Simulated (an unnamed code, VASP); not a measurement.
TiSe2: VASP beside the unnamed code

```xyz
3
Lattice="3.5360 0.0000 0.0000 -1.7680 3.0623 0.0000 0.0000 0.0000 6.0040" Properties=species:S:1:pos:R:3 pbc="T T T"
Se    1.7680    1.0208    4.4718
Se    0.0000    2.0415    1.5322
Ti    0.0000    0.0000    0.0000
```

Alike in both runs: task band structure; functional PBE; k mesh 9 × 9 × 5; occupations fermi-dirac, width 0.05 eV; no spin polarisation.

```csv
,VASP,unnamed code
version,VASP 6.6.1,unnamed code
potentials or method,"VASP PAW PBE potentials, release 64 (Se, Ti)",unnamed-code PAW
plane-wave cutoff (eV),500,420
valence electrons in the cell,16,44
```

```csv
,VASP,unnamed code,unnamed code less VASP
gap on the k mesh at the Fermi level (eV),none,none,-
pressure (GPa),1.0,1.5,+0.45
largest component of the traceless stress (GPa),0.92,0.79,-0.126
rms of the force components (eV/Å),0.022,0.034,+0.0118
```

Atom by atom the forces differ by 0.012 eV/Å (rms over components). A gap of «none» marks a metal or a gap that the smearing closes. The functional is the same, so the differences come from potentials, cutoffs and numerics. The two sets of potentials don't hold the same shells in valence.

Caveats: this functional lacks dispersion, which binds the layers, so the pressure and a relaxed spacing across them are unreliable.

Run times:

- unnamed code: 20 s of wall time on 2 threads of an Intel Xeon at 2.5 GHz (Skylake/Cascade Lake), started by `dft run input.yaml --threads 2 --pin off --max-ram 5632MiB --backend cpu --events-out ev --progress --plain --runs-dir out`.

Each run was timed once on a shared host, so it is rough. A run may also have computed things that aren't shown. The unnamed code was a development build.
